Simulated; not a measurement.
**SrLu2O4: field gradients at two levels of theory**

Cell: a computed structure from the Materials Project (it need not be an observed phase).

```cif
data_structure
_symmetry_space_group_name_H-M 'P 1'
_symmetry_Int_Tables_number 1
_cell_length_a 5.7184
_cell_length_b 5.7184
_cell_length_c 11.0249
_cell_angle_alpha 90.000
_cell_angle_beta 90.000
_cell_angle_gamma 146.327
_cell_volume 199.89
loop_
_atom_site_label
_atom_site_type_symbol
_atom_site_fract_x
_atom_site_fract_y
_atom_site_fract_z
_atom_site_occupancy
Sr1 Sr 0.38930 0.61070 0.25000 1
Sr2 Sr 0.61070 0.38930 0.75000 1
Lu3 Lu 0.86603 0.13397 0.92826 1
Lu4 Lu 0.86603 0.13397 0.57174 1
Lu5 Lu 0.13397 0.86603 0.07174 1
Lu6 Lu 0.13397 0.86603 0.42826 1
O7 O 0.50000 0.50000 0.00000 1
O8 O 0.50000 0.50000 0.50000 1
O9 O 0.94614 0.05386 0.75000 1
O10 O 0.76385 0.23615 0.10684 1
O11 O 0.76385 0.23615 0.39316 1
O12 O 0.23615 0.76385 0.60684 1
O13 O 0.23615 0.76385 0.89316 1
O14 O 0.05386 0.94614 0.25000 1
```

Sites (sets of like atoms) are named by element and the number of their first atom in this list.

First run. Level of theory: DFT, PBE, plane waves and PAW, scalar-relativistic, 420 eV cutoff, Γ-centred 7×7×2 k-points, Fermi–Dirac smearing 0.02 eV.

```tsv
site	atom	V_zz (10²¹ V/m²)	η
Sr	1	5.38	0.29
Lu	3	-16.90	0.76
O7	7	1.42	0.04
O9	9	1.06	0.69
O10	10	-1.83	0.30
```

Second run. The same atoms and settings, except that the functional is LDA.

(1) What does the second run give?

Answers

(1) 

```csv
site,atom,V_zz,η,change of V_zz
Sr,1,5.48,0.32,+0.10
Lu,3,-16.75,0.74,+0.15
O7,7,1.38,0.13,-0.04
O9,9,1.09,0.51,+0.03
O10,10,-1.81,0.32,+0.02
```

The largest change of V_zz is on Lu, from -16.90 to -16.75. In per cent, |V_zz| changes by +2 on Sr, -1 on Lu, -3 to +3 on O (all sites that start above 0.5). Where |V_zz| stays above 0.1, η moves most on O9, from 0.69 to 0.51.

Without spin–orbit coupling the gradients at and beside Lu can be off by some per cent, at some sites by more.
For the first run: The largest force is 0.3 eV/Å, so the atoms aren't at the calculated equilibrium and relaxing them would move these values.
For the second run: At this cell the LDA pressure is -8 GPa, so with LDA the cell would shrink if it were relaxed.

Timing: of two timed runs behind this (inputs of 14 atoms), the shorter took 72 s of wall time and the longer 75 s, on one thread of Arm Neoverse V1. Launch command: `dft run input.yaml --threads 1 --pin off --max-ram 2560MiB --backend cpu --events-out ev --progress --plain --runs-dir out`. The hosts were shared with other jobs. The program was a development build.
